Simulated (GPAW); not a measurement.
# TaCuN2 (R-3m) in GPAW: single point with PBEsol

Aim: the single point of TaCuN2 with PBEsol.

Program: GPAW 26.7.0. These are calculated values, not measurements. Logs are shortened: lines on timing, memory, paths and dates and some standing lists are left out, and cuts for length are marked. The log counts tension as positive stress, the text compression.

## (1) The undisturbed crystal

It takes space group R-3m (No. 166, trigonal). Conventional cell: a = 3.136 Å, b = 3.136 Å, c = 17.438 Å, α = 90.00°, β = 90.00°, γ = 120.00°. Around Ta (site symmetry -3m) lie 6 N at 1.99 Å. Cu (site symmetry -3m) has 2 N at 2.08 Å as nearest neighbours. N (site symmetry 3m) has 3 Ta at 1.99 Å and 1 Cu at 2.08 Å as nearest neighbours.

## (2) Single point, PBEsol (atoms moved at random, drawn with an rms of 0.05 Å)

Contents of run.py:

```python
from ase import Atoms
from ase.dft.bandgap import bandgap
from ase.io import write
from ase.units import GPa
from ase.parallel import parprint
from gpaw import GPAW, PW, setup_paths

setup_paths.insert(0, '.')

atoms = Atoms(['Ta', 'Cu', 'N', 'N'],
              cell=[[1.568, 0.9052852221, 5.8126666667],
                    [-1.568, 0.9052852221, 5.8126666667],
                    [0.0, -1.8105704442, 5.8126666667]],
              scaled_positions=[[0.486584, 0.527465, 0.487665],
                                [-0.001834, 0.004609, 0.002938],
                                [0.886611, 0.88414, 0.871669],
                                [0.130814, 0.106975, 0.121997]],
              pbc=True)

calc = GPAW(mode=PW(800),
            xc='PBEsol',
            kpts={'size': (10, 10, 10), 'gamma': True},
            occupations={'name': 'fermi-dirac', 'width': 0.05},
            nbands=33,
            convergence={'density': 1e-05, 'energy': 1e-05},
            maxiter=150,
            txt='gpaw.txt')
atoms.calc = calc
energy = atoms.get_potential_energy()
forces = atoms.get_forces()
stress = atoms.get_stress()
calc.write('gs.gpw')
write('result.traj', atoms)
parprint(f'Energy: {energy:.6f} eV')
parprint('Forces (eV/A):')
parprint(forces.round(4))
parprint('Stress (GPa):', (stress / GPa).round(3))
parprint('Fermi level:', round(calc.get_fermi_level(), 4), 'eV')
parprint(f'Gap: {bandgap(calc)[0]:.4f} eV, direct: {bandgap(calc, direct=True)[0]:.4f} eV')
```

Potentials or basis: PAW data sets generated in the run's folder for this functional, pw.

The run is started by

```
$ gpaw-setup -f PBEsol Cu N Ta
$ OMP_NUM_THREADS=1 mpirun -n 4 gpaw python run.py
```

gpaw.txt:

```text
__  _  _
 | _ |_)|_||  |
 |__||  | ||/\| - 26.7.0

Input parameters:
  mode=PW(ecut=800.0),
  convergence={'density': 1e-05, 'energy': 1e-05},
  kpts=MonkhorstPack(size=(10, 10, 10), gamma=True),
  maxiter=150,
  nbands=33,
  occupations=Occupations(name='fermi-dirac', width=0.05),
  xc=XC(name='PBEsol')

Diagonalizing LCAO Hamiltonian
Converting LCAO to pw mode

       N

       Ta

       N

       Cu

Atoms  # Å, Bohr magnetons
|   | symbol |         x |         y |         z |    initial magnetic moments |
|---|--------|-----------|-----------|-----------|-----------------------------|
| 0 |     Ta | -0.064101 |  0.035052 |  8.728963 | ( 0.0000,  0.0000,  0.0000) |
| 1 |     Cu | -0.010103 | -0.002807 |  0.033208 | ( 0.0000,  0.0000,  0.0000) |
| 2 |      N |  0.003875 |  0.024817 | 15.359507 | ( 0.0000,  0.0000,  0.0000) |
| 3 |      N |  0.037380 | -0.005617 |  2.091316 | ( 0.0000,  0.0000,  0.0000) |

Unit cell  # Å
| periodic |         x |         y |        z |  lengths |    angles |
|----------|-----------|-----------|----------|----------|-----------|
|      yes |  1.568000 |  0.905285 | 5.812667 | 6.088124 | 29.849544 |
|      yes | -1.568000 |  0.905285 | 5.812667 | 6.088124 | 29.849544 |
|      yes |  0.000000 | -1.810570 | 5.812667 | 6.088124 | 29.849544 |

Number of symmetries: 1
Symmetry operations  # r_c * U_cc + t_c -> r_c
|   | kind |            matrix            |
|---|------|------------------------------|
| 0 |  E   |  1, 0, 0,  0, 1, 0,  0, 0, 1 |

BZ-sampling:
  Number of BZ points: 1000
  Number of IBZ points: 504

  Monkhorst-Pack size: [10, 10, 10]
  Monkhorst-Pack shift: [0.05, 0.05, 0.05]

K-points  # in reciprocal-cell coordinates
|     |                                coordinates |     weight |
|-----|--------------------------------------------|------------|
|   0 | (  0.00000000,   0.00000000,   0.00000000) | 0.00100000 |
|   1 | (  0.00000000,   0.00000000,   0.10000000) | 0.00200000 |
|   2 | (  0.00000000,   0.00000000,   0.20000000) | 0.00200000 |
|   3 | (  0.00000000,   0.00000000,   0.30000000) | 0.00200000 |
|   4 | (  0.00000000,   0.00000000,   0.40000000) | 0.00200000 |
|   5 | (  0.00000000,   0.00000000,   0.50000000) | 0.00100000 |
|   6 | (  0.00000000,   0.10000000,  -0.40000000) | 0.00200000 |
|   7 | (  0.00000000,   0.10000000,  -0.30000000) | 0.00200000 |
|   8 | (  0.00000000,   0.10000000,  -0.20000000) | 0.00200000 |
|   9 | (  0.00000000,   0.10000000,  -0.10000000) | 0.00200000 |
| ... |                                            |            |
| 503 | (  0.50000000,   0.50000000,   0.50000000) | 0.00100000 |

Plane wave coefficients: 2560
Cutoff: 800.0 eV

Spin-components: 1 (collinear spins)
Bands:           33
Projectors:      22
Spin-degeneracy: 2
Datatype:        complex128

Parallelization:
  kpt:    4
  domain: 1
  band:   1

Density:
  Valence electrons: 34.0
  Components: 1
  Grid points: [40 40 40]
  Charge: 0.0  # |e|

Potential:
  Grid points: [40 40 40]

species:
  Ta:
    name:    Tantalum
    Z:       73.0
    valence: 13
    core:    60
    charge:  0.0  # [|e|]
    compensation charges:
      type: gauss
      rc: 0.42  # [Å]
      lmax: 2
    cutoffs:
      filter: 2.36  # [Å]
      core: 3.45  # [Å]
    projectors
    | kind |    occ | energy [eV] | rcut [Å] |
    |------|--------|-------------|----------|
    |   5s |  2.000 |     -72.818 |    1.365 |
    |   6s |  2.000 |      -5.457 |    1.365 |
    |   5p |  6.000 |     -39.444 |    1.349 |
    |   6p |  0.000 |      -1.369 |    1.349 |
    |   5d |  3.000 |      -3.632 |    1.307 |
    |    d |        |      23.579 |    1.307 |

    Using partial waves for Ta as LCAO basis

  Cu:
    name:    Copper
    Z:       29.0
    valence: 11
    core:    18
    charge:  0.0  # [|e|]
    compensation charges:
      type: gauss
      rc: 0.33  # [Å]
      lmax: 2
    cutoffs:
      filter: 2.06  # [Å]
      core: 2.43  # [Å]
    projectors
    | kind |    occ | energy [eV] | rcut [Å] |
    |------|--------|-------------|----------|
    |   4s |  1.000 |      -4.607 |    1.164 |
    |   4p |  0.000 |      -0.637 |    1.164 |
    |   3d | 10.000 |      -5.060 |    1.058 |
    |    s |        |      22.604 |    1.164 |
    |    p |        |      26.574 |    1.164 |
    |    d |        |      22.151 |    1.058 |

    Using partial waves for Cu as LCAO basis

  N:
    name:    Nitrogen
    Z:       7.0
    valence: 5
    core:    2
    charge:  0.0  # [|e|]
    compensation charges:
      type: gauss
      rc: 0.18  # [Å]
      lmax: 2
    cutoffs:
      filter: 1.11  # [Å]
      core: 0.96  # [Å]
    projectors
    | kind |    occ | energy [eV] | rcut [Å] |
    |------|--------|-------------|----------|
    |   2s |  2.000 |     -18.455 |    0.603 |
    |   2p |  3.000 |      -7.035 |    0.529 |
    |    s |        |       8.756 |    0.603 |
    |    p |        |      20.177 |    0.529 |
    |    d |        |       0.000 |    0.577 |

    Using partial waves for N as LCAO basis

Reference energy: -471982.560978  # eV

eigensolver:
  PPCG
  Converge bands: occupied
  niter=2

density mixing:
  MSR1-Mixer
  Pratt-step length: 0.05
  Maximum mixing coefficient: 0.75
  Old densities: 10
  SVD Regularization: 0.005
  Good broyden scale: 1.0
  Trust region scale: 1.0
  Backstep threshold: 4.0
  History deletion threshold: 6.0
  Fourier metric: weight=20.0, sigma=0.015

occupation numbers:
  Fermi-Dirac:
    width: 0.0500  # eV

poisson solver:
  ecut: 6400.0  # eV

xc functional:
  name: PBEsol with 2 nearest neighbor stencil

convergence criteria:
- Maximum integral of absolute [dens]ity change: 1e-05 electrons / valence electron
- Maximum [total energy] change in last 3 cyles: 1e-05 eV / valence electron
- Maximum integral of absolute [eigenst]ate change: 4e-08 eV^2 / valence electron
maximum number of iterations: 150

SCF iterations
|iter     | |      energy | eigst |  dens |
|---------|-|-------------|-------|-------|
|iter:   1| |  -40.915576 | +0.30 |       |
|iter:   2| |  -36.921012 | -1.44 | -0.76 |
|iter:   3| |  -34.821154 | -2.03 | -0.90 |
|iter:   4| |  -32.997026 | -1.66 | -1.03 |
|iter:   5| |  -32.895471 | -2.52 | -1.42 |
|iter:   6| |  -32.877291 | -2.70 | -1.59 |
|iter:   7| |  -32.869337 | -3.39 | -1.95 |
|iter:   8| |  -32.867462 | -4.61 | -2.57 |
|iter:   9| |  -32.867131 | -5.19 | -2.94 |
|iter:  10| |  -32.867106 | -6.39 | -3.41 |
|iter:  11| |  -32.867095c| -6.84 | -3.64 |
|iter:  12| |  -32.867083c| -6.31 | -3.80 |
|iter:  13| |  -32.867083c| -7.69c| -4.20 |
|iter:  14| |  -32.867083c| -8.20c| -4.85 |
|iter:  15| |  -32.867083c| -8.78c| -5.60c|

Converged in 15 steps
Energy contributions relative to reference atoms: (reference = -471982.560978)

Energy contributions:
  Kinetic:          43.587526
  Coulomb:         -44.725438
  Zero:              0.217322
  External:          0.000000
  Xc:              -31.946492
  Entropy:          -0.000000
  Spinorbit:         0.000000
  ----------------------------
  Free energy:     -32.867084
  Extrapolated:    -32.867083

dipole moment: (6.871132, 4.175590, -12.111466)  # |e|*Ang

Fermi level: 8.172
Eigenvalues  # (at kpt = [0.000, 0.000, 0.000])
| band index |      eig [eV] | occ [0-2] |
|------------|---------------|-----------|
|          0 |       -60.117 |     2.000 |
|        ... |               |           |
|          9 |         4.639 |     2.000 |
|         10 |         5.340 |     2.000 |
|         11 |         5.911 |     2.000 |
|         12 |         5.911 |     2.000 |
|         13 |         6.149 |     2.000 |
|         14 |         6.170 |     2.000 |
|         15 |         7.180 |     2.000 |
|         16 |         7.189 |     2.000 |
|         17 |         9.183 |     0.000 |
|         18 |         9.697 |     0.000 |
|         19 |         9.782 |     0.000 |
|         20 |        12.338 |     0.000 |
|         21 |        15.614 |     0.000 |
|         22 |        17.970 |     0.000 |
|         23 |        18.645 |     0.000 |
|         24 |        19.096 |     0.000 |
|        ... |               |           |
|         32 |        26.240 |     0.000 |

Gap: 1.138 eV
Transition (v -> c):
  (s=0, k=503, n=16, [0.50, 0.50, 0.50]) -> (s=0, k=433, n=17, [0.40, 0.40, -0.30])
Direct/indirect transitions are different
Direct gap: 1.346 eV
Transition at: (s=0, k=145, n=16, [0.10, 0.50, -0.10])

Forces  # eV/Ang
|        x |        y |        z |
|----------|----------|----------|
|  1.45210 | -0.46961 |  0.24624 |  # Ta   0
|  0.11660 |  0.01332 | -0.13318 |  # Cu   1
| -0.17249 | -0.38375 |  6.72661 |  # N    2
| -1.39620 |  0.84004 | -6.83949 |  # N    3

Stress tensor  # eV/Ang^3
|         x |         y |         z |
|-----------|-----------|-----------|
| -0.188668 |  0.011919 | -0.019809 |
|  0.011919 | -0.165115 |  0.019910 |
| -0.019809 |  0.019910 | -0.028714 |

# Writing to gs.gpw (mode='')
```

Wall time 11 min (4 MPI ranks of Intel Xeon Platinum 8488C (Sapphire Rapids), shared host); peak memory 0.54 GiB.

Results:

* Free energy: -32.8671 eV
* Pressure: 20.4 GPa
* Largest force: 7.031 eV/Å
* Band gap on the k mesh: 1.14 eV, indirect (least direct gap 1.35 eV)

Forces on the atoms (eV/Å):
```
Ta   1.452 -0.470  0.246
Cu   0.117  0.013 -0.133
N   -0.172 -0.384  6.727
N   -1.396  0.840 -6.839
```

Caveat: with these Cu and Au data sets, volumes or pressures lay over 1.5 % or 2 GPa off other programs in two to four cells of ten; spin-orbit coupling is left out, which moves the levels of the heavy elements; the program warned that so skewed a cell can give wrong results. A k mesh can miss the band edges.
